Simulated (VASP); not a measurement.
# CsBr (Fm-3m) in VASP: notebook

One crystal, CsBr, is run at these levels: PBEsol; tasks: density of states, electric field gradients.

Program: VASP 6.6.1. These are calculated values, not measurements. Logs are shortened: lines on timing, memory, paths and dates and some standing lists are left out, and cuts for length are marked.

### Step 1. The crystal as given

The structure is cubic, space group Fm-3m (No. 225). Conventional cell: a = 7.322 Å, b = 7.322 Å, c = 7.322 Å, α = 90.00°, β = 90.00°, γ = 90.00°. Around Cs (site symmetry m-3m) lie 6 Br at 3.66 Å. Br (site symmetry m-3m) has 6 Cs at 3.66 Å as nearest neighbours.

The cell comes from a database or a generator and needn't be the stable form of this composition.

### Step 2. Density of states, PBEsol

Input file POSCAR:

```
CsBr
1.0
    0.0000000000      3.6610350593      3.6610350593
    3.6610350593      0.0000000000      3.6610350593
    3.6610350593      3.6610350593      0.0000000000
Cs Br
1 1
Direct
    0.0000000000      0.0000000000      0.0000000000
    0.5000000000      0.5000000000      0.5000000000
```

Input file INCAR.step1:

```
ALGO = Normal
EDIFF = 1E-7
ENCUT = 520
GGA = PS
ISIF = 2
ISMEAR = -1
LASPH = True
LCHARG = True
LREAL = False
LWAVE = False
NBANDS = 15
NELM = 80
PREC = Accurate
SIGMA = 0.02
```

Input file KPOINTS.step1:

```
k-points
0
Gamma
  6 6 6
```

Input file INCAR.step2:

```
ALGO = Normal
EDIFF = 1E-7
ENCUT = 520
GGA = PS
ICHARG = 11
ISIF = 2
ISMEAR = -5
LASPH = True
LCHARG = False
LORBIT = 10
LREAL = False
LWAVE = False
NEDOS = 2001
NELM = 80
PREC = Accurate
SIGMA = 0.02
```

Input file KPOINTS.step2:

```
k-points
0
Gamma
  9 9 9
```

Potentials or basis: VASP PAW PBE potentials, release 64 (Cs_sv, Br).

Started as:

```
cat potpaw_PBE.64/Cs_sv/POTCAR potpaw_PBE.64/Br/POTCAR > POTCAR
cp INCAR.step1 INCAR
cp KPOINTS.step1 KPOINTS
mpirun -np 1 vasp_std > vasp.out
cp INCAR.step2 INCAR
cp KPOINTS.step2 KPOINTS
mpirun -np 1 vasp_std > vasp.out
```

OUTCAR:

```text
EDIFF = 1E-7
   ENCUT = 520
   GGA = PS
   ICHARG = 11
   ISIF = 2
   ISMEAR = -5
   LASPH = True
   LORBIT = 10
   LREAL = False
   NELM = 80
   PREC = Accurate

 ion  position               nearest neighbor table
   1  0.000  0.000  0.000-
   2  0.500  0.500  0.500-

  LATTYP: Found a face centered cubic cell.
 ALAT       =     7.3220701186

  Lattice vectors:

 A1 = (   0.0000000000,   3.6610350593,   3.6610350593)
 A2 = (   3.6610350593,   0.0000000000,   3.6610350593)
 A3 = (   3.6610350593,   3.6610350593,   0.0000000000)

Analysis of symmetry for initial positions (statically):
=====================================================================
 Subroutine PRICEL returns:
 Original cell was already a primitive cell.

 Routine SETGRP: Setting up the symmetry group for a
 face centered cubic supercell.

 Subroutine GETGRP returns: Found 48 space group operations
 (whereof 48 operations were pure point group operations)
 out of a pool of 48 trial point group operations.

The static configuration has the point symmetry O_h .

Analysis of symmetry for dynamics (positions and initial velocities):
=====================================================================
 Subroutine PRICEL returns:
 Original cell was already a primitive cell.

 Routine SETGRP: Setting up the symmetry group for a
 face centered cubic supercell.

 Subroutine GETGRP returns: Found 48 space group operations
 (whereof 48 operations were pure point group operations)
 out of a pool of 48 trial point group operations.

The dynamic configuration has the point symmetry O_h .

 Subroutine INISYM returns: Found 48 space group operations
 (whereof 48 operations are pure point group operations),
 and found     1 'primitive' translations

----------------------------------------------------------------------------------------

                                     Primitive cell

  volume of cell :      98.1390

  direct lattice vectors                    reciprocal lattice vectors
     0.000000000  3.661035059  3.661035059    -0.136573398  0.136573398  0.136573398
     3.661035059  0.000000000  3.661035059     0.136573398 -0.136573398  0.136573398
     3.661035059  3.661035059  0.000000000     0.136573398  0.136573398 -0.136573398

  length of vectors
     5.177485433  5.177485433  5.177485433     0.236552065  0.236552065  0.236552065

  position of ions in fractional coordinates (direct lattice)
     0.000000000  0.000000000  0.000000000
     0.500000000  0.500000000  0.500000000

  ion indices of the primitive-cell ions
   primitive index   ion index
[... 95 lines left out ...]
     AMIX     =   0.40;   BMIX     =  1.00
     AMIX_MAG =   1.60;   BMIX_MAG =  1.00
  volume/ion in A,a.u.               =      49.07       331.14
  Fermi-wavevector in a.u.,A,eV,Ry     =   0.894336  1.690051 10.882453  0.799838
  Thomas-Fermi vector in A             =   2.016529
   LORBIT       =     10    0 simple, 1 ext, 2 COOP (PROOUT), +10 PAW based schemes
   GGA     = PS    functional components
   LHFCALC =     F    Hartree Fock is set to
   AEXX    =    0.0000 exact exchange contribution
   IVDW    =     0    specifies the selected vdW correction
   LEPSILON=     F    determine dielectric tensor
   LRPA    =     F    only Hartree local field effects (RPA)
 non-spin polarized calculation
 Fermi weights with tetrahedron method with Bloechl corrections
  energy-cutoff  :      520.00
  volume of cell :       98.14
 maximum number of plane-waves:      2685

 number of electron      15.9999997 magnetization

 Free energy of the ion-electron system (eV)
  ---------------------------------------------------
  ext. energy  EPLUGINS =         0.00000000
  ---------------------------------------------------
  free energy    TOTEN  =        -6.35006635 eV

  energy without entropy =       -6.35006635  energy(sigma->0) =       -6.35006635

 E-fermi :  -1.6873     XC(G=0):  -7.1521

 val. band max:       -1.6983969538   @ k =   0.0000   0.0000   0.0000
 cond. band min:       2.5071876929   @ k =   0.0000   0.0000   0.0000
 fundamental gap:      4.2055846467
 Fermi energy:        -1.6873401588

 k-point     1 :       0.0000    0.0000    0.0000
  band No.  band energies     occupation
      1     -21.0716      2.00000
      2     -13.7351      2.00000
      3      -7.8161      2.00000
      4      -7.8161      2.00000
      5      -7.8161      2.00000
      6      -1.6984      2.00000
      7      -1.6984      2.00000
      8      -1.6984      2.00000
      9       2.5072      0.00000
     10       4.7057      0.00000
     11       4.7057      0.00000
     12       4.7057      0.00000
[... 331 lines left out ...]
 k-point    24 :       0.4444    0.4444    0.0000
  band No.  band energies     occupation
      1     -21.0481      2.00000
      2     -13.7305      2.00000
      3      -8.0883      2.00000
      4      -7.9290      2.00000
      5      -7.9290      2.00000
      6      -1.8650      2.00000
      7      -1.7309      2.00000
      8      -1.7309      2.00000
      9       3.3397      0.00000
     10       4.7569      0.00000
     11       6.3372      0.00000
     12       6.8118      0.00000

 [... further k-points ...]

------------------------ aborting loop because EDIFF is reached ----------------------------------------

  FORCE on cell =-STRESS in cart. coord.  units (eV):
  Direction    XX          YY          ZZ          XY          YZ          ZX
  --------------------------------------------------------------------------------------
  -------------------------------------------------------------------------------------
  Total       -0.3343870     -0.3343870     -0.3343870     -0.0000000      0.0000000     -0.0000000
  in kB       -5.4590662     -5.4590662     -5.4590662     -0.0000000      0.0000000     -0.0000000
  external PRESSURE =      -5.4590662 kB  Pullay stress =       0.0000000 kB

 VOLUME and BASIS-vectors are now :
 -----------------------------------------------------------------------------
  energy-cutoff  :      520.00
  volume of cell :       98.14
      direct lattice vectors                 reciprocal lattice vectors
     0.000000000  3.661035059  3.661035059    -0.136573398  0.136573398  0.136573398
     3.661035059  0.000000000  3.661035059     0.136573398 -0.136573398  0.136573398
     3.661035059  3.661035059  0.000000000     0.136573398  0.136573398 -0.136573398

 POSITION                                       TOTAL-FORCE (eV/Angst)
 -----------------------------------------------------------------------------------
      0.00000      0.00000      0.00000         0.000000     -0.000000     -0.000000
      3.66104      3.66104      3.66104        -0.000000      0.000000      0.000000
 -----------------------------------------------------------------------------------
    total drift:                                0.000000     -0.000000      0.000000

  FREE ENERGIE OF THE ION-ELECTRON SYSTEM (eV)
  ---------------------------------------------------
  free  energy   TOTEN  =        -6.3500663515 eV

  energy  without entropy=       -6.3500663515  energy(sigma->0) =       -6.35006635

 total charge

# of ion       s       p       d       tot
------------------------------------------
    1        1.844   4.696   0.027   6.567
    2        1.593   3.264   0.001   4.858
--------------------------------------------------
tot          3.437   7.959   0.028  11.425
```

OUTCAR.step1:

```text
EDIFF = 1E-7
   ENCUT = 520
   GGA = PS
   ISIF = 2
   ISMEAR = -1
[... 499 lines left out ...]
 -----------------------------------------------------------------------------------
      0.00000      0.00000      0.00000        -0.000000      0.000000     -0.000000
      3.66104      3.66104      3.66104         0.000000     -0.000000      0.000000
 -----------------------------------------------------------------------------------
    total drift:                                0.000000     -0.000000      0.000000

  FREE ENERGIE OF THE ION-ELECTRON SYSTEM (eV)
  ---------------------------------------------------
  free  energy   TOTEN  =        -6.3500618209 eV

  energy  without entropy=       -6.3500618208  energy(sigma->0) =       -6.35006182
```

Wall time 41 s (1 thread of AMD EPYC 9R14 (Zen 4), shared host); peak memory 0.21 GiB.

What came out:

| Quantity | Value |
| --- | --- |
| Valence electrons inside the program's atomic spheres | Cs 6.57; Br 4.86 |

States per cell in windows of 1 eV (zero at the valence-band top; states under -8 eV left out):
| from (eV) | total | Cs1_p | Br2_p | Cs1_d | Br2_s | Br2_d | Cs1_s |
| --- | --- | --- | --- | --- | --- | --- | --- |
| -8.0 | 0.00 | 0.00 | 0.00 | 0.00 | 0.00 | 0.00 | 0.00 |
| -7.0 | 5.85 | 4.44 | 0.02 | 0.00 | 0.02 | 0.00 | 0.00 |
| -6.0 | 0.00 | 0.00 | 0.00 | 0.00 | 0.00 | 0.00 | 0.00 |
| -5.0 | 0.00 | 0.00 | 0.00 | 0.00 | 0.00 | 0.00 | 0.00 |
| -4.0 | 0.00 | 0.00 | 0.00 | 0.00 | 0.00 | 0.00 | 0.00 |
| -3.0 | 0.00 | 0.00 | 0.00 | 0.00 | 0.00 | 0.00 | 0.00 |
| -2.0 | 0.00 | 0.00 | 0.00 | 0.00 | 0.00 | 0.00 | 0.00 |
| -1.0 | 5.98 | 0.13 | 3.23 | 0.03 | 0.00 | 0.00 | 0.01 |
| 0.0 | 0.00 | 0.00 | 0.00 | 0.00 | 0.00 | 0.00 | 0.00 |
| 1.0 | 0.00 | 0.00 | 0.00 | 0.00 | 0.00 | 0.00 | 0.00 |
| 2.0 | 0.00 | 0.00 | 0.00 | 0.00 | 0.00 | 0.00 | 0.00 |
| 3.0 | 0.00 | 0.00 | 0.00 | 0.00 | 0.00 | 0.00 | 0.00 |
| 4.0 | 0.09 | 0.00 | 0.00 | 0.00 | 0.01 | 0.00 | 0.00 |
| 5.0 | 1.27 | 0.02 | 0.04 | 0.12 | 0.02 | 0.02 | 0.02 |
| 6.0 | 2.79 | 0.06 | 0.13 | 0.29 | 0.04 | 0.04 | 0.03 |
| 7.0 | 2.45 | 0.02 | 0.08 | 0.53 | 0.03 | 0.03 | 0.00 |

Caveat: the PAW data sets were made with another functional, which shifts forces and pressure a little.

### Step 3. Electric field gradients, PBEsol (volume scaled by 1.06, PAW files)

Input file INCAR:

```
SYSTEM = CsBr
PREC     = Accurate       ! precision mode
ENCUT    = 520            ! plane-wave cutoff, eV
EDIFF    = 1E-8           ! SCF threshold, eV
ISMEAR   = -1             ! smearing method
SIGMA    = 0.02           ! smearing width, eV
LREAL    = .FALSE.        ! projectors in reciprocal space
LASPH    = .TRUE.         ! aspherical terms in the spheres
NELM     = 100            ! most SCF steps
ALGO     = Normal         ! electronic algorithm
ISIF     = 2              ! what is computed and relaxed
LWAVE    = .FALSE.        ! write WAVECAR
LCHARG   = .FALSE.        ! write CHGCAR
GGA      = PS             ! functional
LEFG     = .TRUE.       
NBANDS   = 15             ! bands
```

Input file KPOINTS:

```
Automatic mesh
0
G
  6 6 6
  0 0 0
```

Input file POSCAR:

```
CsBr
1.0
    0.0000000000      3.7328382898      3.7328382898
    3.7328382898      0.0000000000      3.7328382898
    3.7328382898      3.7328382898      0.0000000000
Cs Br
1 1
Direct
    0.0000000000      0.0000000000      0.0000000000
    0.5000000000      0.5000000000      0.5000000000
```

Potentials or basis: VASP PAW PBE potentials, release 64 (Cs_sv, Br).

Started as:

```
cat potpaw_PBE.64/Cs_sv/POTCAR potpaw_PBE.64/Br/POTCAR > POTCAR
mpirun -np 1 vasp_std > vasp.out
```

OUTCAR:

```text
SYSTEM = CsBr
   PREC = Accurate
   ENCUT = 520
   EDIFF = 1E-8
   ISMEAR = -1
   LREAL = .FALSE.
   LASPH = .TRUE.
   NELM = 100
   ISIF = 2
   GGA = PS

 ion  position               nearest neighbor table
   1  0.000  0.000  0.000-
   2  0.500  0.500  0.500-

  LATTYP: Found a face centered cubic cell.
 ALAT       =     7.4656765796

  Lattice vectors:

 A1 = (   0.0000000000,   3.7328382898,   3.7328382898)
 A2 = (   3.7328382898,   0.0000000000,   3.7328382898)
 A3 = (   3.7328382898,   3.7328382898,   0.0000000000)

[... 486 lines left out ...]
  FREE ENERGIE OF THE ION-ELECTRON SYSTEM (eV)
  ---------------------------------------------------
  free  energy   TOTEN  =        -6.3211905169 eV

  energy  without entropy=       -6.3211905168  energy(sigma->0) =       -6.32119052

 Electric field gradients (V/A^2)
---------------------------------------------------------------------
 ion       V_xx      V_yy      V_zz      V_xy      V_xz      V_yz
---------------------------------------------------------------------
   1      -0.000     0.000     0.000     0.000     0.000     0.000
   2      -0.000    -0.000     0.000     0.001     0.001     0.001
---------------------------------------------------------------------

 Electric field gradients after diagonalization (V/A^2)
 (convention: |V_zz| > |V_xx| > |V_yy|)
----------------------------------------------------------------------
 ion       V_xx      V_yy      V_zz     asymmetry (V_yy - V_xx)/ V_zz
----------------------------------------------------------------------
   1      -0.000    -0.000     0.000       0.000
   2      -0.001    -0.001     0.001       0.000
----------------------------------------------------------------------

           NMR quadrupolar parameters

 Cq : quadrupolar parameter    Cq=e*Q*V_zz/h
 eta: asymmetry parameters     (V_yy - V_xx)/ V_zz
 Q  : nuclear electric quadrupole moment in mb (millibarn)
----------------------------------------------------------------------
 ion       Cq(MHz)       eta       Q (mb)
----------------------------------------------------------------------
   1       0.000       0.000       1.000
   2       0.000       0.000       1.000
----------------------------------------------------------------------
```

stdout:

```text
POSCAR found type information on POSCAR CsBr
 POSCAR found :  2 types and       2 ions
 scaLAPACK will be used
 -----------------------------------------------------------------------------
|                                                                             |
|                                                                             |
|     You enforced a specific xc type in the INCAR file but a different       |
|     I HOPE YOU KNOW WHAT YOU ARE DOING!                                     |
|                                                                             |
 -----------------------------------------------------------------------------

 LDA part: xc-table for (Slater+PW92), standard interpolation
 POSCAR, INCAR and KPOINTS ok, starting setup
 FFT: planning ... GRIDC
 FFT: planning ... GRID_SOFT
 FFT: planning ... GRID
 WAVECAR not read
 entering main loop
ion   1

ion   2
```

Run time: 25 s. Hardware: 1 thread of AMD EPYC 9R14 (Zen 4), shared host; peak memory 0.21 GiB.

Results:

```
Free energy            : -6.3212 eV
Pressure               : -1.0 GPa
Band gap on the k mesh : 4.08 eV, direct
```

Electric field gradients, principal values (V/Å²):
```tsv
atom	Vxx	Vyy	Vzz
1 Cs	0.000	0.000	0.000
2 Br	-0.001	-0.001	0.001
```

Caveat: the PAW data sets were made with another functional, which shifts forces and pressure a little; spin-orbit coupling is left out, which moves the levels of the heavy elements.

(Continued in part 2 of 2.)
